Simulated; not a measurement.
MnAu:

```
Au Mn
1.0
     3.20776    0.00000    0.00000
     0.00000    3.20776    0.00000
     0.00000    0.00000    3.20776
Au Mn
1 1
Direct
  0.00000 0.00000 0.00000
  0.50000 0.50000 0.50000
```

The cell comes from a database or a generator and needn't be the stable form of this composition.

Base run:

- Program: an electronic-structure code
- Functional: PBEsol
- Potentials or basis: all-electron LAPW, scalar-relativistic
- Cutoff: 252 eV
- Density cutoff: 1008 eV
- Basis error allowed: 0.001 eV/atom
- k mesh: 8 × 8 × 8
- Occupations: fermi-dirac, width 0.05 eV
- Spin: collinear spin, ferromagnetic start
- Starting moments: [0.0, 4.0] μB
- Hubbard terms: Au d U = 6 eV, Mn d U = 6 eV

Its results: band gap on the k mesh none (metal or under the smearing width); pressure 11.1 GPa; net moment 4.77 μB per cell; site moments Au +0.02; Mn +4.63 μB.

Q: After a change of settings the same cell gave: band gap on the k mesh none (metal or under the smearing width); pressure 7.0 GPa; net moment 4.70 μB per cell; site moments Au +0.06; Mn +4.53 μB. Which change was it?
A. hubbard terms from Au d U = 6 eV, Mn d U = 6 eV to Au d U = 4 eV, Mn d U = 4 eV
B. hubbard terms from Au d U = 6 eV, Mn d U = 6 eV to Au d U = 8 eV, Mn d U = 8 eV
C. hubbard terms from Au d U = 6 eV, Mn d U = 6 eV to none

A: A.

Caveats: the magnetic state may not be the lowest; U is the effective U less J, on atomic orbitals that reach past the spheres; the U is typed as a test and isn't derived for this compound.

Not every run made on this cell is shown here.

Time and hardware: 11 timed runs behind this (inputs of 2 atoms) took 6.5 to 26 s of wall time each (median 21 s), on 2 threads of various AMD EPYC and Arm Neoverse processors. For example: PBEsol single point (2 runs), 6.5 to 13 s each; PBEsol band structure (3 runs), 15 to 23 s each. The times give a sense of scale, and aren't a controlled comparison. The hosts were shared, and the program was a development build.
